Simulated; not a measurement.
Runs of the program on CrSe2. The structure is trigonal, space group P-3m1 (No. 164). The conventional cell has a = 3.528 Å, b = 3.528 Å, c = 5.773 Å, α = 90.00°, β = 90.00°, γ = 120.00°. Around Se (site symmetry 3m) lie 3 Cr at 2.49 Å. Cr (site symmetry -3m) is surrounded by 6 Se at 2.49 Å. The cell comes from a database or a generator and needn't be the stable form of this composition.

```csv
share of exact exchange,gap on the mesh (eV),pressure (GPa),moment (μB),largest force (eV/Å)
0.25,none,(a),2.36,0.03
0.05,none,0.5,2.34,0.01
0.5,none,1.1,2.35,0.03
0.15,none,0.5,2.35,0.01
0.1,none,0.5,2.35,-
```

Alike in all rows: task single point; level HSE06 form with a typed share of exact exchange; potentials or basis built-in PAW; spin collinear, ferromagnetic start; cell as given; k mesh 5 × 5 × 3; cutoff (eV) 420; smearing fermi-dirac 0.05 eV; the mesh is coarse, so values aren't converged.

Question: Estimate the missing entries.

Answer: (a) 0.7.

Caveats: all runs use coarse meshes; the magnetic or orbital state may not be the lowest; a cell with one magnetic atom can't hold antiferromagnetic order, which such compounds often take; the PAW data sets come from PBE, with cores solved anew for the run's functional, which leaves a small shift of forces and pressure; the thresholds are loose for stress.

A k mesh can miss the band edges, and the runs leave out spin-orbit coupling on Se.

A gap of «none» marks a metal or a gap under the smearing width.

Cost: 5 timed runs behind this (inputs of 3 atoms) needed 45 to 70 s of wall time each (median 45 s), on 2 threads of AMD EPYC 7R13 (Zen 3) or Intel Xeon Platinum 8223CL (Skylake/Cascade Lake). Launch command: `dft run input.yaml --threads 2 --pin off --max-ram 5632MiB --backend cpu --events-out ev --progress --plain --runs-dir out`. The hosts were shared, so the times are rough. The program was a development build.
